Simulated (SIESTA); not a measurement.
# CrN: equation of state with PBEsol

The system is CrN.

```
Cr N
1.0
     0.00000    2.19986    2.19986
     2.19986    0.00000    2.19986
     2.19986    2.19986    0.00000
Cr N
1 1
Direct
  0.75000 0.75000 0.75000
  0.00000 0.00000 0.00000
```

The cell comes from a database or a generator and needn't be the stable form of this composition.

```
Program             : SIESTA 5.4.2
Task                : equation of state
Functional          : PBEsol
Potentials or basis : PseudoDojo 0.4 standard (PBEsol files)
Basis               : DZP (energy shift 0.003 Ry; two zetas on semicore shells)
Grid cutoff         : 800 Ry
Energy shift        : 0.003 Ry
k mesh              : 8 × 8 × 8
Occupations         : fermi-dirac, width 0.05 eV
Spin                : collinear spin, ferromagnetic start
Starting moments    : [3.0, 0.0] μB
```

The equilibrium volume is 10.22 Å³/atom (rough: see the caveat) and the bulk modulus is 196 GPa (rough).

Energy against volume, from the lowest point:
| volume (Å³/atom) | energy (meV/atom) |
| --- | --- |
| 10.007 | 2.82 |
| 10.220 | 0.00 |
| 10.433 | 3.05 |
| 10.646 | 10.83 |
| 10.859 | 23.77 |
| 11.072 | 41.57 |
| 11.285 | 63.82 |

All runs of the series together: 18 min on 1 thread of Arm Neoverse V1, with other jobs on the host.

Caveat: the fit is doubtful: noisy points or a state that changes with volume; the basis of atomic orbitals isn't converged, which shifts pressures, moduli and gaps.
